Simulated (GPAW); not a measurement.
In2Au:

```
Au In
1.0
     0.00000    3.25100    3.25100
     3.25100    0.00000    3.25100
     3.25100    3.25100    0.00000
Au In
1 2
Direct
  0.00000 0.00000 0.00000
  0.75000 0.75000 0.75000
  0.25000 0.25000 0.25000
```

```yaml
Program: GPAW 26.7.0
Task: single point
Functional: PBE
Potentials_or_basis: GPAW PAW data sets (gpaw-data 1.2.1)
Cutoff: 600 eV
Basis: pw
k_mesh: 7 × 7 × 7
Occupations: fermi-dirac, width 0.05 eV
Spin: no spin polarisation
```

On this cell: pressure 5.6 GPa; largest force zero by symmetry; band gap on the k mesh none (metal or under the smearing width).

The same run follows on a disturbed copy (atoms moved at random, drawn with an rms of 0.05 Å):

```xyz
3
Lattice="0.0000 3.2510 3.2510 3.2510 0.0000 3.2510 3.2510 3.2510 0.0000" Properties=species:S:1:pos:R:3 pbc="T T T"
Au    0.0200    0.0297    0.0156
In    4.9081    4.8397    4.9181
In    1.5866    1.5791    1.6154
```

Question: What does the disturbed cell give?

Answer: The energy (extrapolated to zero smearing) moves by +11.0 meV/atom; pressure 5.9 GPa; largest force 0.551 eV/Å; band gap on the k mesh none (metal or under the smearing width).

Forces in eV/Å, atoms in the order of the input:
```
Au  -0.214 -0.502 -0.072
In  -0.128  0.200 -0.160
In   0.342  0.302  0.233
```

Stress tensor (GPa, compression positive):
```
6.00 0.85 0.18
0.85 5.75 1.00
0.18 1.00 5.98
```

Caveats: with these Cu and Au data sets, volumes or pressures lay over 1.5 % or 2 GPa off other programs in two to four cells of ten.

Time and hardware: of two timed runs behind this (PBE single point; inputs of 3 atoms), the shorter took 29 s of wall time and the longer 3.7 min, on one thread of Arm Neoverse V2. The hosts were shared with other jobs, which can slow a run.
